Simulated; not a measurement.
Crystal: In.

```
In
1.0
    -1.62547    1.62547    2.47370
     1.62547   -1.62547    2.47370
     1.62547    1.62547   -2.47370
In
1
Direct
  0.00000 0.00000 0.00000
```

Base run:

| Property | Result |
| --- | --- |
| Program | unnamed code |
| Functional | PBE |
| Potentials or basis | all-electron LAPW, scalar-relativistic |
| Cutoff | 179 eV |
| Density cutoff | 716 eV |
| Basis error allowed | 0.001 eV/atom |
| k mesh | 11 × 11 × 11 |
| Occupations | fermi-dirac, width 0.05 eV |
| Spin | no spin polarisation |

Its results: pressure 2.0 GPa.

Question: After a change of settings the same cell gave: pressure 0.2 GPa. Which change was it?
A. functional from PBE to r2SCAN
B. occupations from fermi-dirac, width 0.05 eV to gaussian, width 0.05 eV
C. functional from PBE to PBEsol
D. functional from PBE to PBEsol; potentials or basis from all-electron LAPW, scalar-relativistic to all-electron PAW datasets made for the crystal

Answer: A.

Not every run made on this cell is shown here.

Run times: 9 timed runs behind this needed 6.6 to 12 s of wall time each (median 7.2 s), on one thread of various Arm Neoverse and Intel Xeon processors. The hosts were shared, so the times are rough. The program was a development build.
